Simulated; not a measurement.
# Mn3Si (Fm-3m): reference runs

How does Mn3Si come out in PBE? The cell is run as given and disturbed.

Program: an electronic-structure code. These are calculated values, not measurements. Logs are shortened: lines on timing, memory, paths and dates and some standing lists are left out, and cuts for length are marked.

**1. Starting point**

It takes space group Fm-3m (No. 225, cubic). The conventional cell has a = 5.722 Å, b = 5.722 Å, c = 5.722 Å, α = 90.00°, β = 90.00°, γ = 90.00°. Around Mn (site symmetry -43m) lie 4 Mn at 2.48 Å and 4 Si at 2.48 Å. Mn (site symmetry m-3m) has 8 Mn at 2.48 Å as nearest neighbours. Around Si (site symmetry m-3m) lie 8 Mn at 2.48 Å.

**2. Single point, PBE, collinear spin, ferromagnetic start**

The input, input.yaml:

```yaml
crystal:
  lattice:
    - [0.0, 2.861, 2.861]
    - [2.861, 0.0, 2.861]
    - [2.861, 2.861, 0.0]
  atoms:
    - { symbol: Mn, position: [0.75, 0.75, 0.75], spin: 4.0 }
    - { symbol: Mn, position: [0.25, 0.25, 0.25], spin: 4.0 }
    - { symbol: Mn, position: [0.5, 0.5, 0.5], spin: 4.0 }
    - { symbol: Si, position: [0.0, 0.0, 0.0] }
hamiltonian:
  xc: pbe
  pseudopotentials: { kind: paw }
magnetization:
  spin_polarized: true
kpoints:
  mp_grid: { grid: [8, 8, 8] }
scf:
  occupations: { method: fermi_dirac, width: 0.05 }
output:
  forces: true
  stress: true
  eigenvalues: true
```

Potentials or basis: built-in PAW.

Launch:

```sh
$ dft run input.yaml --threads 2 --pin off --max-ram 5120MiB --backend cpu --events-out ev --progress --plain --runs-dir out
```

Log:

```text
Warning: RAYON_NUM_THREADS=2 ignored (pool sized by the plan → 2); use --threads N
Engine: dft, aarch64-unknown-linux-gnu
Pseudopotentials: kind: paw
Pseudopotential: Mn, paw, valence charge 15, recommended cutoff 420 eV (normal), Mn.paw
Pseudopotential: Si, paw, valence charge 4, recommended cutoff 420 eV (normal), Si.paw
Functional definition: PBE
  parameter kappa = 0.804
  parameter beta = 0.06672455060314922
  exchange = pbe_x(kappa = kappa, mu = beta*pi^2/3)
  correlation = pbe_c(beta = beta)
Crystal: 4 atoms, lattice volume = 46.836 Å³
Basis set: ecut = 420 eV, 941 PW (Γ), exchange–correlation on 60×60×60 points (8 copies of the dense FFT grid, shifted against one another)
Bands: 37, of which v1, the nominal top of the filled ones, is band 25 counted from 1 (24 counted from 0)
Symmetry: 48 space group operations
Space group: Fm-3m (ITA 225), of the structure as read, at distance tolerance 3.6e-5 Å
Magnetic group: BNS 225.116 (UNI 1618), of the structure as read, at distance tolerance 3.6e-5 Å
k-points: 29 of 512
Non-local potential: Mn, projectors of the file, l = 0: 3, l = 1: 2, l = 2: 3, l = 3: 1
Non-local potential: Si, projectors of the file, l = 0: 2, l = 1: 2, l = 2: 2
PAW form: soft (Blöchl's): semilocal exchange-correlation on the pseudo side does not see the compensation charge
PAW one-centre angular grid: Mn, 590 points (default); XC on 64 Gauss nodes
PAW one-centre angular grid: Si, 110 points (default); XC on 64 Gauss nodes
Initial density: superposition of atomic densities (chi_scale 0.1, normalization cell)
Starting moments: Σ|m| = 12 μB on 3 of 4 sites
Initial wavefunctions: pseudopotential atomic-orbital guess
Functional: x = pbe(κ = 0.804, μ = 0.2195149727645171), c = pbe(β = 0.06672455060314922)
SCF iter   1: F=—  HF=-12337.959614 eV  |F-HF|=—  |Δ(HF+E_count)|=         —  Δρ=3.24e-1 (↑3.24e-1 ↓2.09e-1)  dr2=6.08e0  dr2_m=3.01e1  M=2.866 μB ∫|m|=3.072 μB  β_m=0.30  ethr=3.10e-3  ⟨swp⟩=5.5  Hψ=7752  notcnv=0
Mixer restart at iter 1: flushing history
preconditioner: auto → Kerker (q_TF=auto, 2.749 Å⁻¹)  [metal: Δε(μ)=0.007 eV  Ē_g=7.794 eV  σ=0.050 eV  W_gap=0.04  n_scr=14 (ndim 8)  ℏωp=27.1 eV  f_vac=0.000  D(μ)=3.42/eV (n_scr^D=26)]
spin=Collinear: Kerker preconditioning applied to the charge; magnetization (m = ρ↑ − ρ↓) channel mixes plain (no charge-response kernel on spin).
SCF iter   2: F=—  HF=-12332.802004 eV  |F-HF|=—  |Δ(HF+E_count)|=    5.16e0  Δρ=1.90e-1 (↑1.90e-1 ↓1.66e-1)  dr2=5.54e-1  dr2_m=1.35e1  M=3.086 μB ∫|m|=3.297 μB  β_m=0.56  ethr=3.10e-3  ⟨swp⟩=3.2  Hψ=4320  notcnv=0  defer=149
SCF iter   3: F=—  HF=-12333.467691 eV  |F-HF|=—  |Δ(HF+E_count)|=   6.66e-1  Δρ=5.37e-2 (↑5.37e-2 ↓3.68e-2)  dr2=1.65e-1  dr2_m=8.51e-1  M=2.863 μB ∫|m|=2.991 μB  β_m=0.60  ethr=1.13e-3  ⟨swp⟩=3.2  Hψ=4195  notcnv=0  defer=153
SCF iter   4: F=—  HF=-12333.451385 eV  |F-HF|=—  |Δ(HF+E_count)|=   1.63e-2  Δρ=1.56e-2 (↑4.45e-3 ↓1.56e-2)  dr2=1.82e-1  dr2_m=2.53e-2  M=2.725 μB ∫|m|=2.827 μB  β_m=0.79  ethr=3.37e-4  ⟨swp⟩=3.0  Hψ=4221  notcnv=0  defer=159
SCF iter   5: F=—  HF=-12334.379436 eV  |F-HF|=—  |Δ(HF+E_count)|=         —  Δρ=1.02e-1 (↑1.02e-1 ↓9.58e-2)  dr2=3.72e-2  dr2_m=4.18e0  M=1.021 μB ∫|m|=4.316 μB  β_m=1.00  ethr=3.37e-4  ⟨swp⟩=3.2  Hψ=3957  notcnv=0  defer=159
Mixer restart at iter 5: flushing history
SCF iter   6: F=—  HF=-12333.589433 eV  |F-HF|=—  |Δ(HF+E_count)|=   7.90e-1  Δρ=1.29e-2 (↑1.29e-2 ↓5.71e-3)  dr2=1.19e-1  dr2_m=8.16e-3  M=1.012 μB ∫|m|=4.342 μB  β_m=0.79  ethr=1.02e-4  ⟨swp⟩=3.2  Hψ=4870  notcnv=0  defer=168
SCF iter   7: F=—  HF=-12333.599265 eV  |F-HF|=—  |Δ(HF+E_count)|=   9.83e-3  Δρ=1.73e-2 (↑1.73e-2 ↓4.41e-3)  dr2=9.40e-2  dr2_m=3.69e-2  M=1.010 μB ∫|m|=4.583 μB  β_m=0.57  ethr=1.02e-4  ⟨swp⟩=3.0  Hψ=4746  notcnv=0  defer=163
SCF iter   8: F=—  HF=-12333.573376 eV  |F-HF|=—  |Δ(HF+E_count)|=   2.59e-2  Δρ=4.40e-3 (↑4.40e-3 ↓3.26e-3)  dr2=1.40e-3  dr2_m=6.13e-3  M=1.009 μB ∫|m|=4.522 μB  β_m=0.65  ethr=1.02e-4  ⟨swp⟩=2.6  Hψ=4247  notcnv=0  defer=163
SCF iter   9: F=—  HF=-12333.573693 eV  |F-HF|=—  |Δ(HF+E_count)|=   3.17e-4  Δρ=1.39e-3 (↑1.39e-3 ↓9.59e-4)  dr2=2.11e-3  dr2_m=3.31e-5  M=1.008 μB ∫|m|=4.570 μB  β_m=0.64  ethr=2.86e-6  ⟨swp⟩=2.0  Hψ=3605  notcnv=0  defer=163
SCF iter  10: F=—  HF=-12333.573216 eV  |F-HF|=—  |Δ(HF+E_count)|=   4.77e-4  Δρ=5.59e-4 (↑5.59e-4 ↓3.71e-4)  dr2=2.54e-4  dr2_m=6.03e-6  M=1.007 μB ∫|m|=4.579 μB  β_m=0.63  ethr=2.86e-6  ⟨swp⟩=2.0  Hψ=3830  notcnv=0  defer=163
SCF iter  11: F=—  HF=-12333.573266 eV  |F-HF|=—  |Δ(HF+E_count)|=   5.02e-5  Δρ=2.09e-4 (↑8.91e-5 ↓2.09e-4)  dr2=2.44e-5  dr2_m=2.99e-6  M=1.007 μB ∫|m|=4.573 μB  β_m=0.81  ethr=5.17e-7  ⟨swp⟩=2.1  Hψ=2620  notcnv=0  defer=163
SCF iter  12: F=—  HF=-12333.573266 eV  |F-HF|=—  |Δ(HF+E_count)|=   7.39e-7  Δρ=5.63e-5 (↑2.64e-5 ↓5.63e-5)  dr2=3.76e-6  dr2_m=1.06e-7  M=1.007 μB ∫|m|=4.574 μB  β_m=0.89  ethr=4.98e-8  ⟨swp⟩=2.3  Hψ=2759  notcnv=0  defer=163
SCF iter  13: F=—  HF=-12333.573266 eV  |F-HF|=—  |Δ(HF+E_count)|=   3.75e-7  Δρ=1.11e-5 (↑8.84e-6 ↓1.11e-5)  dr2=1.10e-7  dr2_m=6.30e-9  M=1.007 μB ∫|m|=4.574 μB  β_m=0.95  ethr=7.68e-9  ⟨swp⟩=1.9  Hψ=2475  notcnv=0  defer=163
SCF iter  14: F=—  HF=-12333.573266 eV  |F-HF|=—  |Δ(HF+E_count)|=   4.62e-8  Δρ=5.70e-6 (↑5.70e-6 ↓4.30e-6)  dr2=4.15e-8  dr2_m=3.26e-10  M=1.007 μB ∫|m|=4.574 μB  β_m=0.97  ethr=2.24e-10  ⟨swp⟩=1.7  Hψ=2405  notcnv=0  defer=163
SCF iter  15: F=-12333.573266 eV  HF=-12333.573266 eV  |F-HF|=8.00e-10  |Δ(HF+E_count)|=   1.22e-9  Δρ=9.79e-7 (↑9.79e-7 ↓8.78e-7)  dr2=1.00e-9  dr2_m=1.60e-11  M=1.007 μB ∫|m|=4.574 μB  ethr=8.47e-11  ⟨swp⟩=7.1  Hψ=8167  notcnv=0
SCF 1 converged in 15 iterations: F = -12333.573266 eV  dr2 = 1.00e-9
WARN: the starting moments were not kept: 2 of 3 ended reversed and 1 kept their direction, counting a site from 0.1 μB. The largest reversed, site 1 (counted from 0, in the order of the report's site_moments_mub), started with +4.0 μB and closes at -8.4e-1 μB in its sphere. The net magnetisation is 1.0e0 μB in size, at most 0.1 of the 12 μB that the starting moments add up to as vectors. The SCF closed on another magnetic arrangement than the starting moments describe; that does not show which of the two is lower. To try another start: change the starting moments (crystal.atoms[].spin, magnetization.per_species, magnetization.initial_magnetization, or on a non-collinear deck that types none of these the spinor_matrix: blocks that start its atoms; where the total moment is fixed, keep their sum and leave initial_magnetization as it is; typed ones take the place of any that the run laid by itself, positive ones on a crystal's lanthanoids without a Hubbard term where scf.initial_density.shell_occupations: [] is typed); see also scf.mixing.spin_hold.
SCF converged after 15 iterations
Magnetization: 1.0074 μB (25.0037 up, 23.9963 down)
Absolute magnetization: 4.5741 μB (∫|ρ↑−ρ↓|, with the PAW one-centre terms)
Spin contamination: 1.4380 ħ² per cell (⟨S²⟩ above its minimum at these occupations)
Per-site moments (μB) at R_I (Å): [(-0.8360945869781541, 1.0220507055937524), (-0.8360945869781543, 1.0220507055937527), (2.5939567196821276, 1.0220507055937524), (0.041528450653347225, 1.0220507055937524)]
Free energy (F): -12333.573266 eV
Harris-Foulkes:  -12333.573266 eV  (|F-HF|=8.00e-10)
Internal energy: -12333.555112 eV  (E = F + TS)
E sigma→0 (E₀):  -12333.564189 eV
Entropy (-TS):   -0.018154 eV (-4.539 meV/atom)
Fermi energy:    17.258915 eV
--- Per-component energies (eV) ---
  E_band       = -562.407046
  E_kinetic    = 966.431152
  E_local      = -5740.004125  (includes V_loc(G=0)·N_el)
  E_nonlocal   = 743.438480
  E_hartree    = 2426.247061
  E_xc         = -401.510242
  E_vxc        = -490.531617  (∫ρ·V_xc dr)
  E_paw        = -4409.889984  (= ΣΔE_a)
  E_vpaw       = -894.238149  (= ΣTr[D̂ρ^β])
  E_aug_tail   = -0.000021  (compensation charges beyond the density's cutoff)
  E_ewald      = -5918.267432
  E_smearing   = -0.018154  (= −TS)
  E_closure    = 0.000000  (closes the sum)
  Σ components = -12333.573266   (vs F -12333.573266, Δ=0.00e0)
--- Forces (eV/Å), atoms counted from 1 ---
  atom   1  Mn    -0.00000000    -0.00000000    -0.00000000
  atom   2  Mn    -0.00000000    -0.00000000    -0.00000000
  atom   3  Mn     0.00000000    -0.00000000     0.00000000
  atom   4  Si    -0.00000000    -0.00000000    -0.00000000
  max |Σ_I F_I| component: 2.08e-17 eV/Å
--- Stress (GPa, compression-positive) ---
       -8.114404       0.000000       0.000000
        0.000000      -8.114404       0.000000
       -0.000000       0.000000      -8.114404
  P = ⅓ Tr σ = -8.1144 GPa (-81.144 kbar)
--- Band table (eV; the first three rows and the last of 58) ---
  k-point 0 ↑: bands = ["-63.2656", "-61.2716", "-61.2475", "-32.0264", "-32.0264", "-32.0264", "-30.0915", "-30.0915", "-30.0915", "-29.9969", "-29.9969", "-29.9969", "6.1833", "13.3472", "13.3472", "13.6411", "13.6411", "13.6411", "14.6535", "14.6535", "14.6535", "17.1086", "17.1086", "18.0424", "18.0424", "18.0424", "18.5183", "18.5183", "20.6496", "21.9720", "21.9720", "21.9720", "23.1880", "23.1880", "23.1880", "26.6356", "26.6356"]
  k-point 1 ↑: bands = ["-63.2653", "-61.2708", "-61.2485", "-32.0271", "-32.0271", "-32.0265", "-30.0877", "-30.0877", "-30.0857", "-30.0036", "-30.0001", "-30.0001", "6.3903", "13.1338", "13.1338", "13.3405", "14.0267", "14.0267", "14.5802", "14.6461", "14.6461", "17.0761", "17.0761", "17.7801", "17.8564", "17.8564", "18.4894", "18.4894", "20.7572", "21.6366", "21.8932", "21.8932", "23.0535", "23.2434", "23.2434", "26.3319", "26.3319"]
  k-point 2 ↑: bands = ["-63.2646", "-61.2687", "-61.2514", "-32.0290", "-32.0290", "-32.0266", "-30.0770", "-30.0770", "-30.0718", "-30.0198", "-30.0092", "-30.0092", "6.9780", "12.5080", "12.9756", "12.9756", "14.4457", "14.5242", "14.5242", "14.7661", "14.7661", "16.9821", "16.9821", "17.4037", "17.4815", "17.4815", "18.3049", "18.3049", "19.7466", "21.4181", "21.7757", "21.7757", "23.0599", "23.0599", "24.1523", "26.5806", "26.5806"]
  k-point 28 ↓: bands = ["-62.1575", "-62.1575", "-60.3668", "-31.0106", "-30.9850", "-30.9433", "-30.9433", "-30.8767", "-30.8767", "-29.1685", "-29.1685", "-29.1552", "8.8879", "12.0957", "12.0957", "13.3314", "14.2447", "15.2169", "15.2169", "15.5439", "15.7214", "15.7214", "16.2382", "16.4521", "18.2427", "18.2427", "18.3733", "18.3733", "18.7728", "18.8603", "18.9831", "23.8065", "24.7909", "25.3200", "25.3200", "29.3054", "29.9150"]
```

Wall time 6.5 s (2 threads of Arm Neoverse V2, shared host); peak memory 0.42 GiB.

What came out:

| Quantity | Value |
| --- | --- |
| Free energy | -12333.5733 eV |
| Pressure | -8.1 GPa |
| Band gap on the k mesh | none (metal or under the smearing width) |
| Net moment | 1.01 μB per cell |
| Absolute moment | 4.57 μB per cell |
| Site moments | Mn -0.84, +2.59; Si +0.04 μB |

Levels at points of the mesh, in eV from the Fermi level:
Spin up:
```csv
k point,band 21,band 22,band 23,band 24,band 25,band 26,band 27,band 28,band 29,band 30
"(0.00, 0.00, 0.00)",-2.61,-0.15,-0.15,0.78,0.78,0.78,1.26,1.26,3.39,4.71
"(0.00, 0.00, -0.50)",-1.55,-0.51,-0.46,-0.46,-0.30,-0.30,0.55,0.55,0.81,4.44
"(0.00, -0.50, -0.50)",-2.29,-1.64,-1.06,-0.15,-0.15,0.15,0.82,0.87,0.87,1.21
```
Spin down:
```csv
k point,band 20,band 21,band 22,band 23,band 24,band 25,band 26,band 27,band 28,band 29
"(0.00, 0.00, 0.00)",-1.39,-1.39,0.01,0.01,0.01,0.77,0.77,1.91,1.91,3.75
"(0.00, 0.00, -0.50)",-1.95,-1.95,-1.22,-1.20,-1.20,0.93,0.93,1.46,1.72,1.72
"(0.00, -0.50, -0.50)",-1.99,-1.99,-0.86,-0.86,-0.23,0.61,0.72,0.90,1.19,1.39
```

Caveat: the starting moments weren't kept.

**3. Single point, PBE, collinear spin, ferromagnetic start (atoms moved at random, drawn with an rms of 0.05 Å)**

The input, input.yaml:

```yaml
crystal:
  lattice:
    - [0.0, 2.861, 2.861]
    - [2.861, 0.0, 2.861]
    - [2.861, 2.861, 0.0]
  atoms:
    - { symbol: Mn, position: [0.744606, 0.772294, 0.741877], spin: 4.0 }
    - { symbol: Mn, position: [0.268012, 0.243566, 0.247757], spin: 4.0 }
    - { symbol: Mn, position: [0.511109, 0.474926, 0.505556], spin: 4.0 }
    - { symbol: Si, position: [0.002578, 0.002802, -0.013743] }
hamiltonian:
  xc: pbe
  pseudopotentials: { kind: paw }
magnetization:
  spin_polarized: true
kpoints:
  mp_grid: { grid: [8, 8, 8] }
scf:
  occupations: { method: fermi_dirac, width: 0.05 }
output:
  forces: true
  stress: true
  eigenvalues: true
```

Potentials or basis: built-in PAW.

Launch:

```sh
$ dft run input.yaml --threads 2 --pin off --max-ram 5120MiB --backend cpu --events-out ev --progress --plain --runs-dir out
```

Log:

```text
Warning: RAYON_NUM_THREADS=2 ignored (pool sized by the plan → 2); use --threads N
[... 9 set-up lines as earlier in the session ...]
Crystal: 4 atoms, lattice volume = 46.836 Å³
Basis set: ecut = 420 eV, 941 PW (Γ), exchange–correlation on 60×60×60 points (8 copies of the dense FFT grid, shifted against one another)
Bands: 37, of which v1, the nominal top of the filled ones, is band 25 counted from 1 (24 counted from 0)
Symmetry: 1 space group operations
Space group: P1 (ITA 1), of the structure as read, at distance tolerance 3.6e-5 Å
[... 49 lines left out ...]
  E_nonlocal   = 743.397606
  E_hartree    = 2433.534353
  E_xc         = -401.640798
  E_vxc        = -490.706683  (∫ρ·V_xc dr)
  E_paw        = -4409.840372  (= ΣΔE_a)
  E_vpaw       = -894.188487  (= ΣTr[D̂ρ^β])
  E_aug_tail   = -0.000022  (compensation charges beyond the density's cutoff)
  E_ewald      = -5910.566248
  E_smearing   = -0.020877  (= −TS)
  E_closure    = -0.000000  (closes the sum)
  Σ components = -12333.470361   (vs F -12333.470361, Δ=0.00e0)
--- Forces (eV/Å), atoms counted from 1 ---
  atom   1  Mn    -0.86115029     0.66135172    -0.48996313
  atom   2  Mn     0.20114183    -0.66519809    -0.18476712
  atom   3  Mn     0.42880850    -0.39329772     0.57723883
  atom   4  Si     0.23120988     0.39712577     0.09748544
  max |Σ_I F_I| component: 1.83e-5 eV/Å
--- Stress (GPa, compression-positive) ---
       -7.392162      -0.039394       0.670231
       -0.039394      -7.046937      -0.420359
        0.670230      -0.420360      -7.413848
  P = ⅓ Tr σ = -7.2843 GPa (-72.843 kbar)
--- Band table (eV; the first three rows and the last of 520) ---
  k-point 0 ↑: bands = ["-63.2576", "-61.2878", "-61.2621", "-32.0311", "-32.0196", "-32.0161", "-30.1123", "-30.1100", "-30.1072", "-30.0159", "-30.0097", "-30.0004", "6.1833", "13.2762", "13.3407", "13.5834", "13.6607", "13.7137", "14.6411", "14.6635", "14.6879", "17.0843", "17.1010", "17.9010", "18.0299", "18.0890", "18.4761", "18.4908", "20.6621", "21.8831", "22.0079", "22.0542", "23.0980", "23.1943", "23.2836", "26.6213", "26.6610"]
  k-point 1 ↑: bands = ["-63.2573", "-61.2871", "-61.2632", "-32.0319", "-32.0207", "-32.0156", "-30.1094", "-30.1057", "-30.1027", "-30.0189", "-30.0152", "-30.0035", "6.3903", "13.0958", "13.1292", "13.3282", "13.9892", "14.0676", "14.5918", "14.6459", "14.6774", "17.0431", "17.0703", "17.6837", "17.8121", "17.9221", "18.4133", "18.4960", "20.7508", "21.5362", "21.8631", "21.9657", "23.0381", "23.2672", "23.3644", "26.3173", "26.3653"]
  k-point 2 ↑: bands = ["-63.2566", "-61.2850", "-61.2660", "-32.0337", "-32.0223", "-32.0155", "-30.1009", "-30.0959", "-30.0916", "-30.0302", "-30.0250", "-30.0112", "6.9777", "12.4814", "12.9679", "12.9786", "14.4072", "14.4845", "14.5719", "14.7579", "14.8346", "16.9030", "16.9917", "17.2920", "17.4768", "17.5747", "18.1721", "18.3714", "19.7136", "21.3989", "21.6971", "21.8087", "22.9809", "23.2035", "24.2374", "26.5617", "26.6164"]
  k-point 259 ↓: bands = ["-62.1425", "-62.1419", "-60.4195", "-30.9957", "-30.9457", "-30.9314", "-30.9070", "-30.8990", "-30.8780", "-29.2384", "-29.2095", "-29.1972", "8.3457", "10.8464", "13.3380", "13.3869", "15.0487", "15.1080", "15.2409", "15.2554", "15.3847", "15.9406", "16.0657", "16.2120", "18.0898", "18.2760", "18.7244", "18.9485", "18.9656", "21.3079", "21.8043", "22.0777", "22.3214", "22.6745", "26.3061", "28.3594", "28.5647"]
```

Wall time 91 s (2 threads of Arm Neoverse V2, shared host); peak memory 1 GiB.

Results:

| Property | Result |
| --- | --- |
| Free energy | -12333.4704 eV |
| Pressure | -7.3 GPa |
| Largest force | 1.191 eV/Å |
| Band gap on the k mesh | none (metal or under the smearing width) |
| Net moment | 1.01 μB per cell |
| Absolute moment | 4.45 μB per cell |
| Site moments | Mn -0.78, -0.80, +2.48; Si +0.04 μB |

Forces on the atoms (eV/Å):
```
Mn  -0.861  0.661 -0.490
Mn   0.201 -0.665 -0.185
Mn   0.429 -0.393  0.577
Si   0.231  0.397  0.097
```

Stress tensor (GPa, compression positive):
```
-7.39 -0.04  0.67
-0.04 -7.05 -0.42
 0.67 -0.42 -7.41
```

Caveat: the starting moments weren't kept.
